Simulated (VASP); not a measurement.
Set up this calculation in VASP 6.6.1, as the native input.

```yaml
Task: relaxation of cell and atoms
Functional: PBE
Potentials_or_basis: VASP PAW PBE potentials, release 64 (Sn_d, Au)
Cutoff: 600 eV
k_mesh: 12 × 12 × 8
Occupations: gaussian, width 0.1 eV
Spin: no spin polarisation
Further_INCAR_settings: ALGO = Normal; EDIFF = 1e-07; IBRION = 2; EDIFFG = -0.005; NSW = 90; ISIF = 3
```

The structure of SnAu lies in POSCAR:

```
SnAu
1.0
    4.3610265800      0.0000000000      0.0000000000
   -2.1805132900      3.7767598000      0.0000000000
    0.0000000000      0.0000000000      5.5940042400
Sn Au
2 2
Direct
    0.6666666700      0.3333333300      0.7500000000
    0.3333333300      0.6666666700      0.2500000000
    0.0000000000      0.0000000000      0.5000000000
    0.0000000000      0.0000000000      0.0000000000
```

The cell is a database's computed one.

The input as run:

INCAR

```
PREC = Accurate
ENCUT = 600
EDIFF = 1E-7
ISMEAR = 0
SIGMA = 0.1
LREAL = False
LASPH = True
NELM = 100
ALGO = Normal
ISIF = 3
LWAVE = False
LCHARG = False
GGA = PE
IBRION = 2
NSW = 90
EDIFFG = -0.005
```

KPOINTS

```
regular mesh
0
Gamma
  12 12 8
```

Potentials or basis: VASP PAW PBE potentials, release 64 (Sn_d, Au).

Run with:

```console
$ cat potpaw_PBE.64/Sn_d/POTCAR potpaw_PBE.64/Au/POTCAR > POTCAR
$ mpirun -np 1 vasp_std > vasp.out
```

It gave:

| Property | Result |
| --- | --- |
| Relaxed volume | 23.89 Å³/atom |
| Relaxed cell | a = 4.412 Å, b = 4.412 Å, c = 5.669 Å, α = 90.00°, β = 90.00°, γ = 120.00° |
| Space group after relaxing (to 0.05 Å) | P6_3/mmc (No. 194) |
| Energy gained by relaxing | 7.8 meV/atom |
| Ionic steps | 3 |
| Pressure after relaxing | 0.0 GPa |
| Band gap on the k mesh | none (metal or under the smearing width) |

Wall time 6.5 min on 1 thread of Intel(R) Xeon(R) Platinum 8488C (Sapphire Rapids) (shared host), peak memory 0.46 GiB.
